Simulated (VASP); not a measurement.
# WS2 in VASP: notebook, part 2 of 2

VASP 6.6.1. The steps go on from the part before.

## (4) Relaxation of cell and atoms, PBE+D3(BJ)

File INCAR:

```
PREC     = Accurate       # precision mode
ENCUT    = 600            # plane-wave cutoff, eV
EDIFF    = 1E-6           # SCF threshold, eV
ISMEAR   = 0              # smearing method
SIGMA    = 0.02           # smearing width, eV
LREAL    = False          # projectors in reciprocal space
LASPH    = True           # aspherical terms in the spheres
NELM     = 100            # most SCF steps
ALGO     = Fast           # electronic algorithm
ISIF     = 3              # what is computed and relaxed
LWAVE    = False          # write WAVECAR
LCHARG   = False          # write CHGCAR
GGA      = PE             # functional
IVDW     = 12             # dispersion correction
IBRION   = 2              # ionic algorithm
NSW      = 100            # ionic steps
EDIFFG   = -0.005         # ionic threshold
```

File KPOINTS:

```
Automatic mesh
0
Gamma
  12 12 2
```

File POSCAR:

```
WS2
1.0
    3.1835163552      0.0000000000      0.0000000000
   -1.5917581776      2.7570060369      0.0000000000
    0.0000000000      0.0000000000     16.9505778900
W S
1 2
Direct
    0.3333333300      0.6666666700      0.0000000000
    0.6666666700      0.3333333300      0.9079994900
    0.6666666700      0.3333333300      0.0920005100
```

Run with:

```bash
$ cat potpaw_PBE.64/W_sv/POTCAR potpaw_PBE.64/S/POTCAR > POTCAR
$ mpirun -np 1 vasp_std > vasp.out
```

Run time: 4.5 min. Hardware: 1 thread of Intel Xeon 6975P-C (Granite Rapids), shared host; peak memory 0.42 GiB.

The run converged. Its results:

```
Free energy                            : -24.5997 eV
Relaxed volume                         : 49.17 Å³/atom
Relaxed cell                           : a = 3.160 Å, b = 3.160 Å, c = 17.057 Å, α = 90.00°, β = 90.00°, γ = 120.00°
Space group after relaxing (to 0.05 Å) : P-6m2 (No. 187)
Energy gained by relaxing              : 2.3 meV/atom
Ionic steps                            : 8
Largest force after relaxing           : 0.004 eV/Å
Band gap on the k mesh                 : 1.92 eV, direct
Dispersion energy per atom             : -0.311 eV
```

Forces in eV/Å, atoms in the order of the input:
```
W    0.000  0.000  0.000
S    0.000  0.000 -0.004
S    0.000  0.000  0.004
```

Step by step:
```tsv
step	energy change (eV)	largest force (eV/Å)	pressure (GPa)	volume (Å³)
1	0.0000	0.1637	-0.22	148.77
2	-0.0065	0.0378	0.02	147.27
3	-0.0068	0.0040	-0.02	147.53
4	-0.0068	0.0008	-0.02	147.55
5	-0.0068	0.0204	0.03	147.41
6	-0.0068	0.0083	0.01	147.49
7	-0.0068	0.0053	0.00	147.51
8	-0.0068	0.0039	-0.01	147.52
```

Final structure:
```
W S
1.0
     3.16017    0.00000    0.00000
    -1.58008    2.73679    0.00000
     0.00000    0.00000   17.05681
W S
1 2
Direct
  0.33333 0.66667 0.00000
  0.66667 0.33333 0.90762
  0.66667 0.33333 0.09238
```

Levels at points of the mesh, in eV from the valence-band top:
```csv
k point,band 11,band 12,band 13,band 14,band 15,band 16
"(0.00, 0.00, 0.00)",-1.57,-1.57,-0.14,2.93,2.93,3.07
"(0.50, 0.00, 0.00)",-2.21,-1.22,-0.96,2.95,3.37,4.06
"(0.00, 0.00, 0.50)",-1.57,-1.57,-0.14,2.93,2.93,3.07
"(0.50, 0.00, 0.50)",-2.21,-1.22,-0.96,2.95,3.37,4.06
```

Caveat: spin-orbit coupling is left out, which moves the levels of the heavy elements.

## (5) Single point, PBE+D3(BJ)

This run uses another cell than the first one, of 93.08 Å³/atom, 1.877 times its volume.

File INCAR:

```
SYSTEM = WS2
  PREC = Accurate
  ENCUT = 520
  EDIFF = 1E-6
  ISMEAR = 0
  SIGMA = 0.02
  LREAL = .False.
  LASPH = .True.
  NELM = 100
  ALGO = Fast
  ISIF = 2
  LWAVE = .False.
  LCHARG = .False.
  LDIPOL = .True.
  IDIPOL = 3
  DIPOL = 0.5 0.5 0.500
  GGA = PE
  IVDW = 12
  NBANDS = 20
```

File KPOINTS:

```
regular mesh
0
Gamma
  12 12 1
  0 0 0
```

File POSCAR:

```
WS2
1.0
    3.1592828452      0.0000000000      0.0000000000
   -1.5796414226      2.7360192017      0.0000000000
    0.0000000000      0.0000000000     32.3040145634
S W
2 1
Direct
    0.6666666667      0.3333333333      0.4512090984
    0.6666666667      0.3333333333      0.5487909016
    0.3333333333      0.6666666667      0.5000000000
```

Potentials or basis: VASP PAW PBE potentials, release 64 (S, W_sv).

Run with:

```bash
$ cat potpaw_PBE.64/S/POTCAR potpaw_PBE.64/W_sv/POTCAR > POTCAR
$ mpirun -np 1 vasp_std > vasp.out
```

OUTCAR:

```text
SYSTEM = WS2
   PREC = Accurate
   ENCUT = 520
   EDIFF = 1E-6
   ISMEAR = 0
   LREAL = .False.
   LASPH = .True.
   NELM = 100
   ISIF = 2
   GGA = PE
   IVDW = 12
 IVDW          = 12

 ion  position               nearest neighbor table
   1  0.667  0.333  0.451-   3 2.41   3 2.41   3 2.41
   2  0.667  0.333  0.549-   3 2.41   3 2.41   3 2.41
   3  0.333  0.667  0.500-   1 2.41   2 2.41   1 2.41   2 2.41   1 2.41   2 2.41

  LATTYP: Found a hexagonal cell.
 ALAT       =     3.1592828452
[... 636 lines left out ...]

  FORCE on cell =-STRESS in cart. coord.  units (eV):
  Direction    XX          YY          ZZ          XY          YZ          ZX
  --------------------------------------------------------------------------------------
  -------------------------------------------------------------------------------------
  Total      -0.00488    -0.00488    -0.01898     0.00000     0.00000     0.00000
  in kB      -0.02802    -0.02802    -0.10889     0.00000     0.00000     0.00000
  external pressure =       -0.05 kB  Pullay stress =        0.00 kB

 VOLUME and BASIS-vectors are now :
 -----------------------------------------------------------------------------
  energy-cutoff  :      520.00
  volume of cell :      279.23
      direct lattice vectors                 reciprocal lattice vectors
     3.159282845  0.000000000  0.000000000     0.316527531  0.182747255  0.000000000
    -1.579641423  2.736019202  0.000000000     0.000000000  0.365494511  0.000000000
     0.000000000  0.000000000 32.304014563     0.000000000  0.000000000  0.030955905

 POSITION                                       TOTAL-FORCE (eV/Angst)
 -----------------------------------------------------------------------------------
      1.57964      0.91201     14.57587         0.000000     -0.000000     -0.002956
      1.57964      0.91201     17.72815         0.000000      0.000000      0.002956
     -0.00000      1.82401     16.15201        -0.000000     -0.000000     -0.000000
 -----------------------------------------------------------------------------------
    total drift:                               -0.000000      0.000000     -0.000000

  FREE ENERGIE OF THE ION-ELECTRON SYSTEM (eV)
  ---------------------------------------------------
  free  energy   TOTEN  =       -24.5951063860 eV

  energy  without entropy=      -24.5951063860  energy(sigma->0) =      -24.59510639

 vacuum level on the upper side and lower side of the slab         2.374         2.374
```

Wall time 76 s (1 thread of Intel Xeon 6975P-C (Granite Rapids), shared host); peak memory 0.41 GiB.

What came out:

```yaml
Free_energy: -24.5951 eV
Band_gap_on_the_k_mesh: 1.92 eV, direct
Dispersion_energy_per_atom: -0.310 eV
```

Forces in eV/Å, atoms in the order of the input:
```
S    0.000  0.000 -0.003
S    0.000  0.000  0.003
W    0.000  0.000  0.000
```

Levels at points of the mesh, in eV from the valence-band top:
```csv
k point,band 11,band 12,band 13,band 14,band 15,band 16
"(0.00, 0.00, 0.00)",-1.57,-1.57,-0.14,2.94,2.94,3.07
"(0.50, 0.00, 0.00)",-2.22,-1.22,-0.96,2.95,3.37,4.06
```

Caveat: spin-orbit coupling is left out, which moves the levels of the heavy elements.

## (6) Overview

```csv
task,potentials or basis,cell,k mesh,cutoff (eV),smearing,dipole correction,gap on the mesh (eV)
single point,"VASP PAW PBE potentials, release 64 (W_sv, S)","P-6m2, 49.59 Å³/atom",6 × 6 × 1,520,gaussian 0.1 eV,no,1.80
single point,"VASP PAW PBE potentials, release 64 (W_sv, S)","P-6m2, 48.82 Å³/atom",12 × 12 × 2,520,gaussian 0.02 eV,no,1.92
relaxation of cell and atoms,"VASP PAW PBE potentials, release 64 (W_sv, S)",relaxed,12 × 12 × 2,600,gaussian 0.02 eV,no,1.92
single point,"VASP PAW PBE potentials, release 64 (S, W_sv)","P-6m2, 93.08 Å³/atom",12 × 12 × 1,520,gaussian 0.02 eV,yes,1.92
```

Alike in all rows: level PBE+D3(BJ); no spin polarisation.

Caveats: spin-orbit coupling is left out, which moves the levels of the heavy elements.

Absolute energies hang on the potentials; compare differences alone.
